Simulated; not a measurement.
## ScC: what changed settings do

All trials start from this input:

```yaml
crystal:
  lattice:
    - [0.0, 2.342873, 2.342873]
    - [2.342873, 0.0, 2.342873]
    - [2.342873, 2.342873, 0.0]
  atoms:
    - { symbol: Sc, position: [0.0, 0.0, 0.0] }
    - { symbol: C, position: [0.5, 0.5, 0.5] }
basis:
  ecutwfc: 420
kpoints:
  mp_grid: { grid: [8, 8, 8] }
hamiltonian:
  xc: pbe
scf:
  occupations: { method: gaussian, width: 0.1 }
output:
  forces: true
  stress: true
  eigenvalues: true
```

Command:

```bash
dft run input.yaml --threads 1 --pin off --max-ram 1331MiB --backend cpu --events-out ev --progress --plain --runs-dir out
```

The run converges in 6 SCF iterations on 29 irreducible k-points: pressure -0.23 GPa, no gap.

These settings were drawn at random to show what each does; none of the numbers is a converged property of the crystal. Each trial's input is given as a difference from the reference's; energies are extrapolated to zero smearing where there is one, and pressure is positive in compression.

Problem. Trial 1:

```diff
 crystal:
   atoms:
-    - { symbol: Sc, position: [0.0, 0.0, 0.0] }
+    - { symbol: Sc, position: [0.0, 0.0, 0.0], spin: -1.0 }
 kpoints:
-  mp_grid: { grid: [8, 8, 8] }
+  mp_grid: { kspacing: 0.55 }
 hamiltonian:
-  xc: pbe
+  xc: pbesol
 scf:
+  lower_state_search: "off"
 output:
+  populations: true
+magnetization:
+  spin_polarized: true
```

What does the program give?

Solution. The run converges in 14 SCF iterations on 10 irreducible k-points: pressure -5.06 GPa, no gap, cell moment -0.18 μB.

Problem. Trial 2:

```diff
 basis:
-  ecutwfc: 420
+  ecutwfc: "25 Ry"
 scf:
-  occupations: { method: gaussian, width: 0.1 }
+  occupations: { method: gaussian, width: 0.034 }
+  mixing: { ndim: 4, preconditioner: none }
+  initial_density: { chi_scale: 0, normalization: atom }
+  max_iter: 53
```

What does the program give?

Solution. The run converges in 8 SCF iterations on 29 irreducible k-points: energy 20.2 meV per atom above the reference, pressure -0.08 GPa, no gap. It warns that the cutoff lies under the recommended one, 420 eV for these potentials.

Problem. Trial 3:

```diff
 hamiltonian:
-  xc: pbe
+  xc: lda
```

How does this run end?

Solution. The run converges in 6 SCF iterations on 29 irreducible k-points: pressure -9.21 GPa, no gap.

Problem. Trial 4:

```diff
 kpoints:
-  mp_grid: { grid: [8, 8, 8] }
+  mp_grid: { grid: [6, 6, 6] }
 hamiltonian:
+  pseudopotentials: { kind: nc, source: vasp }
 scf:
-  occupations: { method: gaussian, width: 0.1 }
+  occupations: { method: tetrahedron, width: 0.05 }
+  max_iter: 76
+relax:
+  adjacent_minimum: "off"
+  f_tol: 0.07
+  max_steps: 30
+  cell: { p_target: -3 }
```

What happens?

Solution. The program refuses the input:

```text
Error: YAML parse error: error: line 15 column 41: unknown variant `vasp`, expected one of jth, dft, spms
```

Next try, with these keys changed back:

```diff
 hamiltonian:
-  pseudopotentials: { kind: nc, source: vasp }
```

The relaxation ends after 4 steps and 26 SCF iterations, 2.50 meV per atom in free energy above its start (under a target pressure the enthalpy is what falls), at 13.09 Å³/atom: energy 7.36 meV per atom below the reference, pressure -2.98 GPa, no gap. It warns that the printed bands weren't solved further after the SCF; that forces under tetrahedra are unreliable; that the smearing width isn't read; that forces and stress under tetrahedra may miss the energy's slope.

Problem. Trial 5:

```diff
 hamiltonian:
-  xc: pbe
+  xc: pbesol
 scf:
+  n_extra_bands: 12
+  max_iter: 40
```

How does this run end?

Solution. The run converges in 6 SCF iterations on 29 irreducible k-points: pressure -4.96 GPa, no gap.

Problem. Trial 6:

```diff
 basis:
-  ecutwfc: 420
+  ecutwfc: 40
 kpoints:
-  mp_grid: { grid: [8, 8, 8] }
+  mp_grid: { kspacing: 1.0 }
 hamiltonian:
-  xc: pbe
+  xc: r2scan
 scf:
-  occupations: { method: gaussian, width: 0.1 }
+  occupations: { method: methfessel_paxton, width: 0.0025 }
+  max_iter: 300
 output:
+  populations: true
+accuracy: medium
+dielectric:
+  field_mesh: kpoints
```

What happens?

Solution. The program refuses the input:

```text
Error: dielectric: with output.stress: true / relax.cell: / md.ensemble: npt_langevin / elastic: — a dielectric run assembles no stress — the request is not carried onto its reference SCF, so the run would end without the tensor the deck asked for; drop the stress request and compute the stress in a separate scf run of the same crystal
```

Next try, with these keys changed back:

```diff
-dielectric:
-  field_mesh: kpoints
```

The run converges in 9 SCF iterations on 4 irreducible k-points: pressure -1357 GPa (unreliable at so low a cutoff), no gap. It warns that the cutoff lies under the recommended one, 500 eV for these potentials.

Wall time of the runs with 2 atoms in the input, where recorded: r2SCAN single point, 1.3 s; PBE single point (2 runs), 1.8 s each; LDA single point, 1.9 s; PBEsol single point (2 runs), 2.1 to 2.8 s each; PBE cell relaxation, 5 s. They ran on one thread (processor not recorded). Each time covers all that its run computed. The program was a development build.
